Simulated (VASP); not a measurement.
Here is a VASP 6.6.1 calculation.

The input INCAR:

```
ALGO     = Normal         # electronic algorithm
EDIFF    = 1E-6           # SCF threshold, eV
ENCUT    = 520            # plane-wave cutoff, eV
GGA      = PS             # functional
ISIF     = 2              # what is computed and relaxed
ISMEAR   = 0              # smearing method
LASPH    = T              # aspherical terms in the spheres
LCHARG   = F              # write CHGCAR
LREAL    = F              # projectors in reciprocal space
LWAVE    = F              # write WAVECAR
NBANDS   = 21             # bands
NELM     = 100            # most SCF steps
PREC     = Accurate       # precision mode
SIGMA    = 0.15           # smearing width, eV
```

File KPOINTS:

```
k-points
0
Gamma
  16 16 16
```

Contents of POSCAR:

```
InRh
1.0
    3.3822225081      0.8455556270      0.8455556270
    0.8455556270      3.3822225081      0.8455556270
    0.8455556270      0.8455556270      3.3822225081
In Rh
1 1
Direct
    0.5000000000      0.5000000000      0.5000000000
    0.0000000000      0.0000000000      0.0000000000
```

Potentials or basis: VASP PAW PBE potentials, release 64 (In_d, Rh_pv).

Run with:

```bash
$ cat potpaw_PBE.64/In_d/POTCAR potpaw_PBE.64/Rh_pv/POTCAR > POTCAR
$ mpirun -np 1 vasp_std > vasp.out
```

**Question.** Estimate the pressure.

**Answer.** 23.1 GPa.

**Question.** What does it give for the band gap on the k mesh?

**Answer.** None (metal or under the smearing width).

Caveat: so large a pressure means that the cell lies far from this level's equilibrium, or that cutoff or potentials fall short; the potentials were made for another functional, which shifts forces and pressure.

The PBEsol single point behind this (2 atoms in its input) took 36 s of wall time on one MPI rank of Intel Xeon 6975P-C (Granite Rapids). The host was shared, so the time is rough.
